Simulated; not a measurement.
Level of theory: DFT PBE, scalar-relativistic, plane waves, PAW.

Structure of Ta₄C₃:

```xyz
7
Lattice="4.4393 0.0000 0.0000 0.0000 4.4393 0.0000 0.0000 0.0000 4.4393" Properties=species:S:1:pos:R:3 pbc="T T T"
Ta    0.0000    2.2197    2.2197
Ta    2.2197    0.0000    2.2197
Ta    2.2197    2.2197    0.0000
Ta    0.0000    0.0000    0.0000
C     2.2197    0.0000    0.0000
C     0.0000    2.2197    0.0000
C     0.0000    0.0000    2.2197
```

Cutoff 420 eV; k points 8×8×8 on the computed 7-atom cell (Γ-centred); Gaussian smearing, width 0.10 eV; no spin polarisation.

Levels along Γ–X–M–Γ–R–X | R–M, in eV from the Fermi level, sorted by energy at each point. Points in fractions of the primitive reciprocal vectors: Γ (0.000 0.000 0.000), X (0.000 0.500 0.000), M (0.500 0.500 0.000), R (0.500 0.500 0.500).
```
point k (1/Å, with 2π) band 30  band 31  band 32  band 33  band 34  band 35  band 36
    Γ             0.000    -0.52    -0.52    -0.52    -0.45    -0.45    -0.45     1.48
    -             0.101    -1.00    -0.79    -0.79    -0.52    -0.11    -0.11     1.50
    -             0.202    -1.24    -0.85    -0.85    -0.69     0.32     0.32     1.56
    -             0.303    -1.43    -0.95    -0.62    -0.62     0.78     0.78     1.65
    -             0.404    -1.60    -1.27    -0.31    -0.31     1.27     1.27     1.76
    -             0.505    -1.74    -1.61     0.00     0.00     1.39     1.75     1.75
    -             0.607    -1.81    -1.81     0.23     0.23     0.98     2.01     2.17
    X             0.708    -1.84    -1.84     0.33     0.33     0.82     2.06     2.41
    -             0.809    -2.04    -1.59     0.27     0.38     0.77     2.17     2.39
    -             0.910    -1.97    -1.09     0.17     0.54     0.58     2.33     2.36
    -             1.011    -1.87    -0.49     0.12     0.32     0.79     2.32     2.56
    -             1.112    -1.78     0.06     0.07     0.14     1.10     2.27     2.40
    -             1.213    -1.70    -0.14    -0.04     0.78     1.43     2.21     2.25
    -             1.314    -1.65    -0.27    -0.22     1.36     1.71     2.09     2.15
    M             1.415    -1.63    -0.31    -0.31     1.80     1.83     1.83     2.11
    -             1.558    -1.66    -0.18    -0.18     1.24     1.68     1.69     2.49
    -             1.701    -1.76    -0.10     0.20     0.65     1.07     1.36     2.33
    -             1.844    -1.84    -0.38     0.08     0.51     0.81     1.02     1.58
    -             1.987    -1.76    -0.87    -0.45     0.08     0.70     0.93     1.60
    -             2.130    -1.45    -1.19    -0.88    -0.22     0.36     0.37     2.20
    -             2.273    -1.11    -1.07    -0.99    -0.39    -0.07    -0.03     1.73
    Γ             2.416    -0.52    -0.52    -0.52    -0.45    -0.45    -0.45     1.48
    -             2.591    -1.26    -1.12    -1.12    -0.23    -0.23     0.09     2.06
    -             2.766    -1.93    -1.00    -1.00     0.10     0.10     0.50     2.28
    -             2.942    -1.93    -0.43    -0.43     0.44     0.44     0.90     1.82
    -             3.117    -1.44    -0.16    -0.16     0.85     0.85     1.44     2.06
    -             3.292    -0.84    -0.57    -0.57     1.88     1.88     2.19     2.77
    -             3.467    -0.90    -0.90    -0.31     2.92     2.92     3.03     3.40
    R             3.642    -1.01    -1.01    -0.09     3.36     3.36     3.36     3.43
    -             3.785    -0.95    -0.93    -0.24     2.96     3.23     3.26     3.28
    -             3.928    -0.79    -0.69    -0.63     1.99     2.66     2.88     3.02
    -             4.071    -1.09    -0.55    -0.38     0.98     1.92     2.54     2.69
    -             4.214    -1.51    -0.44    -0.10     0.29     1.27     2.35     2.47
    -             4.357    -1.82    -0.95     0.07     0.43     0.76     2.29     2.45
    -             4.500    -2.01    -1.53     0.22     0.44     0.71     2.23     2.42
    X             4.643    -1.84    -1.84     0.33     0.33     0.82     2.06     2.41
    R             4.643    -1.01    -1.01    -0.09     3.36     3.36     3.36     3.43
    -             4.744    -0.98    -0.98    -0.17     3.25     3.25     3.34     3.35
    -             4.845    -0.90    -0.90    -0.39     2.96     2.96     3.09     3.13
    -             4.946    -0.77    -0.77    -0.69     2.65     2.65     2.75     2.88
    -             5.047    -1.02    -0.63    -0.63     2.38     2.38     2.39     2.69
    -             5.148    -1.32    -0.48    -0.48     2.08     2.13     2.13     2.39
    -             5.249    -1.54    -0.36    -0.36     1.87     1.92     1.92     2.18
    M             5.350    -1.63    -0.31    -0.31     1.80     1.83     1.83     2.11
```

Spin-orbit coupling is left out, which matters for the bands of heavy elements.

A run of the PBE single point behind this (7 atoms in its input) needed 2.6 min (wall time) on 2 threads of Intel Xeon at 2.5 GHz (Skylake/Cascade Lake), with a peak memory of 0.5 GiB. Command: `dft run input.yaml --threads 2 --pin off --max-ram 5120MiB --backend cpu --events-out ev --progress --plain --runs-dir out`. The host was shared, so the time is rough. The program was a development build.
